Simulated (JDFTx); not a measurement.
AgI:

```
I Ag
1.0
     0.00000    3.23650    3.23650
     3.23650    0.00000    3.23650
     3.23650    3.23650    0.00000
I Ag
1 1
Direct
  0.75000 0.75000 0.75000
  0.00000 0.00000 0.00000
```

Measurements of this composition are mostly on another form, of space group No. 229.

Below is the output of JDFTx 1.7.0 (patched build) for this cell. Logs are shortened: lines on timing, memory, paths and dates and some standing lists are left out, and cuts for length are marked.

```text
*************** JDFTx 1.7.0 (patched build) ***************

Input parsed successfully to the following command list (including defaults):
[... the input with its defaults ...]

---------- Initializing the Grid ----------
R =
[            0       6.1161       6.1161  ]
[       6.1161            0       6.1161  ]
[       6.1161       6.1161            0  ]
unit cell volume = 457.566
G =
[   -0.51366    0.51366    0.51366  ]
[    0.51366   -0.51366    0.51366  ]
[    0.51366    0.51366   -0.51366  ]
Minimum fftbox size, Smin = [  76  76  76  ]
Chosen fftbox size, S = [  80  80  80  ]

---------- Initializing tighter grid for wavefunction operations ----------
R =
[            0       6.1161       6.1161  ]
[       6.1161            0       6.1161  ]
[       6.1161       6.1161            0  ]
unit cell volume = 457.566
G =
[   -0.51366    0.51366    0.51366  ]
[    0.51366   -0.51366    0.51366  ]
[    0.51366    0.51366   -0.51366  ]
Minimum fftbox size, Smin = [  52  52  52  ]
Chosen fftbox size, S = [  54  54  54  ]

---------- Exchange Correlation functional ----------
Initalized Slater LDA exchange.
Initalized Perdew-Wang LDA correlation.

---------- Setting up pseudopotentials ----------
Width of ionic core gaussian charges (only for fluid interactions / plotting) set to 0

Reading pseudopotential file 'pseudo/I.upf':
  'I' pseudopotential, 'SLA  PW   NOGX NOGC' functional
  Generated using ONCVPSP code by D. R. Hamann
  7 valence electrons, 2 orbitals, 6 projectors, 1001 radial grid points, with lMax = 2
    5S    l: 0   occupation:  2.0   eigenvalue: -0.648701
    5P    l: 1   occupation:  5.0   eigenvalue: -0.266021
  Core radius for overlap checks: 2.24 bohrs.

Reading pseudopotential file 'pseudo/Ag.upf':
  'Ag' pseudopotential, 'SLA  PW   NOGX NOGC' functional
  Generated using ONCVPSP code by D. R. Hamann
  19 valence electrons, 4 orbitals, 6 projectors, 1001 radial grid points, with lMax = 2
    4S    l: 0   occupation:  2.0   eigenvalue: -3.494037
    4P    l: 1   occupation:  6.0   eigenvalue: -2.156004
    4D    l: 2   occupation: 10.0   eigenvalue: -0.281580
    5S    l: 0   occupation:  1.0   eigenvalue: -0.173197
  Core radius for overlap checks: 1.53 bohrs.

Initialized 2 species with 2 total atoms.

Folded 50 k-points by 1x1x1 to 50 k-points.

---------- Setting up k-points, bands, fillings ----------
No reducable k-points.
Computing the number of bands and number of electrons
Calculating initial fillings.
nElectrons:  26.000000   nBands: 19   nStates: 50

----- Setting up reduced wavefunction bases (one per k-point) -----
average nbasis = 6162.040 , ideal nbasis = 6162.403

---------- Setting up ewald sum ----------
Optimum gaussian width for ewald sums = 2.777826 bohr.
Real space sum over 1331 unit cells with max indices [  5  5  5  ]
Reciprocal space sum over 2197 terms with max indices [  6  6  6  ]

---------- Allocating electronic variables ----------
Reading n from file 'run.n' ... done
Initializing wave functions:  linear combination of atomic orbitals
Note: number of bands (19) exceeds available atomic orbitals (14)

----------- Band structure minimization -------------
Minimization will be done independently for each quantum number.

---- Minimization of quantum number:     0  [ +0.0000000 +0.0000000 +0.0000000 ]  0.040000000 ----
BandDavidson: Iter:   0  Eband: -0.176173457401519
BandDavidson: Iter:   1  Eband: -0.202606321643889  dEband: -2.643286e-02
BandDavidson: Iter:   2  Eband: -0.210734402993978  dEband: -8.128081e-03
BandDavidson: Iter:   3  Eband: -0.212030589236212  dEband: -1.296186e-03
[... 622 lines of inner loops ...]
BandDavidson: Iter:   8  Eband: -0.207023108150652  dEband: -1.987165e-06
BandDavidson: Iter:   9  Eband: -0.207023720606587  dEband: -6.124559e-07
BandDavidson: Converged (dEband<1.000000e-06)
	FillingsUpdate:  mu: +0.220835434  nElectrons: 26.000000

Dumping 'bands.eigStats' ...
	eMin: -3.124254 at state 0 ( [ +0.000000 +0.000000 +0.000000 ] spin 0 )
	HOMO: +0.200227 at state 0 ( [ +0.000000 +0.000000 +0.000000 ] spin 0 )
	mu  : +0.220835
	LUMO: +0.238909 at state 0 ( [ +0.000000 +0.000000 +0.000000 ] spin 0 )
	eMax: +0.629157 at state 9 ( [ +0.500000 +0.166667 -0.333333 ] spin 0 )
	HOMO-LUMO gap: +0.038682
	Optical gap  : +0.038682 at state 0 ( [ +0.000000 +0.000000 +0.000000 ] spin 0 )
Done!
[note: mu, HOMO and LUMO in a band run belong to the points of the path alone and aren't those of the crystal]
```

Q: Write the input and the command behind it.

A: Band structure with LDA, no spin polarisation. The files as run (others can give the same):

bands.in
```
include AgI.lattice
coords-type Lattice
include AgI.ionpos

ion-species pseudo/I.upf
ion-species pseudo/Ag.upf
elec-cutoff 43 344
elec-ex-corr lda-PW
elec-smearing Fermi 0.0018374661
elec-n-bands 19
electronic-minimize nIterations 30 energyDiffThreshold 1e-06
davidson-band-ratio 1.3
forces-output-coords Cartesian
include path.kpoints
symmetries none
fix-electron-density run.$VAR

dump-name bands.$VAR
dump End Ecomponents EigStats BandEigs Kpoints Forces
```

AgI.lattice
```
lattice \
    0.0000000000     6.1160986024     6.1160986024 \
    6.1160986024     0.0000000000     6.1160986024 \
    6.1160986024     6.1160986024     0.0000000000
```

AgI.ionpos
```
ion I      0.7500000000     0.7500000000     0.7500000000 1
ion Ag     0.0000000000     0.0000000000     0.0000000000 1
```

path.kpoints
```
kpoint +0.0000000000 +0.0000000000 +0.0000000000 0.020000000000
kpoint +0.0714285714 +0.0000000000 +0.0714285714 0.020000000000
kpoint +0.1428571429 +0.0000000000 +0.1428571429 0.020000000000
kpoint +0.2142857143 +0.0000000000 +0.2142857143 0.020000000000
kpoint +0.2857142857 +0.0000000000 +0.2857142857 0.020000000000
kpoint +0.3571428571 +0.0000000000 +0.3571428571 0.020000000000
kpoint +0.4285714286 +0.0000000000 +0.4285714286 0.020000000000
kpoint +0.5000000000 +0.0000000000 +0.5000000000 0.020000000000
kpoint +0.5000000000 +0.0833333333 +0.5833333333 0.020000000000
kpoint +0.5000000000 +0.1666666667 +0.6666666667 0.020000000000
kpoint +0.5000000000 +0.2500000000 +0.7500000000 0.020000000000
kpoint +0.4375000000 +0.3125000000 +0.7500000000 0.020000000000
kpoint +0.3750000000 +0.3750000000 +0.7500000000 0.020000000000
kpoint +0.3281250000 +0.3281250000 +0.6562500000 0.020000000000
kpoint +0.2812500000 +0.2812500000 +0.5625000000 0.020000000000
kpoint +0.2343750000 +0.2343750000 +0.4687500000 0.020000000000
kpoint +0.1875000000 +0.1875000000 +0.3750000000 0.020000000000
kpoint +0.1406250000 +0.1406250000 +0.2812500000 0.020000000000
kpoint +0.0937500000 +0.0937500000 +0.1875000000 0.020000000000
kpoint +0.0468750000 +0.0468750000 +0.0937500000 0.020000000000
kpoint +0.0000000000 +0.0000000000 +0.0000000000 0.020000000000
kpoint +0.0833333333 +0.0833333333 +0.0833333333 0.020000000000
kpoint +0.1666666667 +0.1666666667 +0.1666666667 0.020000000000
kpoint +0.2500000000 +0.2500000000 +0.2500000000 0.020000000000
kpoint +0.3333333333 +0.3333333333 +0.3333333333 0.020000000000
kpoint +0.4166666667 +0.4166666667 +0.4166666667 0.020000000000
kpoint +0.5000000000 +0.5000000000 +0.5000000000 0.020000000000
kpoint +0.5250000000 +0.4500000000 +0.5250000000 0.020000000000
kpoint +0.5500000000 +0.4000000000 +0.5500000000 0.020000000000
kpoint +0.5750000000 +0.3500000000 +0.5750000000 0.020000000000
kpoint +0.6000000000 +0.3000000000 +0.6000000000 0.020000000000
kpoint +0.6250000000 +0.2500000000 +0.6250000000 0.020000000000
kpoint +0.5625000000 +0.2500000000 +0.6875000000 0.020000000000
kpoint +0.5000000000 +0.2500000000 +0.7500000000 0.020000000000
kpoint +0.5000000000 +0.2916666667 +0.7083333333 0.020000000000
kpoint +0.5000000000 +0.3333333333 +0.6666666667 0.020000000000
kpoint +0.5000000000 +0.3750000000 +0.6250000000 0.020000000000
kpoint +0.5000000000 +0.4166666667 +0.5833333333 0.020000000000
kpoint +0.5000000000 +0.4583333333 +0.5416666667 0.020000000000
kpoint +0.5000000000 +0.5000000000 +0.5000000000 0.020000000000
kpoint +0.4791666667 +0.4791666667 +0.5416666667 0.020000000000
kpoint +0.4583333333 +0.4583333333 +0.5833333333 0.020000000000
kpoint +0.4375000000 +0.4375000000 +0.6250000000 0.020000000000
kpoint +0.4166666667 +0.4166666667 +0.6666666667 0.020000000000
kpoint +0.3958333333 +0.3958333333 +0.7083333333 0.020000000000
kpoint +0.3750000000 +0.3750000000 +0.7500000000 0.020000000000
kpoint +0.6250000000 +0.2500000000 +0.6250000000 0.020000000000
kpoint +0.5833333333 +0.1666666667 +0.5833333333 0.020000000000
kpoint +0.5416666667 +0.0833333333 +0.5416666667 0.020000000000
kpoint +0.5000000000 +0.0000000000 +0.5000000000 0.020000000000
```

Potentials or basis: PseudoDojo-SR-LDA-0.4.1-standard with smoothed tails.
Run with:
```bash
$ jdftx -c 1 -i bands.in -o bands.out
```

Caveat: spin-orbit coupling is left out, which moves the levels of the heavy elements.

A run of the LDA band structure behind this (2 atoms in its input) took 37 s (wall time) on one thread of Intel Xeon 6975P-C (Granite Rapids). The host was shared, so the time is rough.
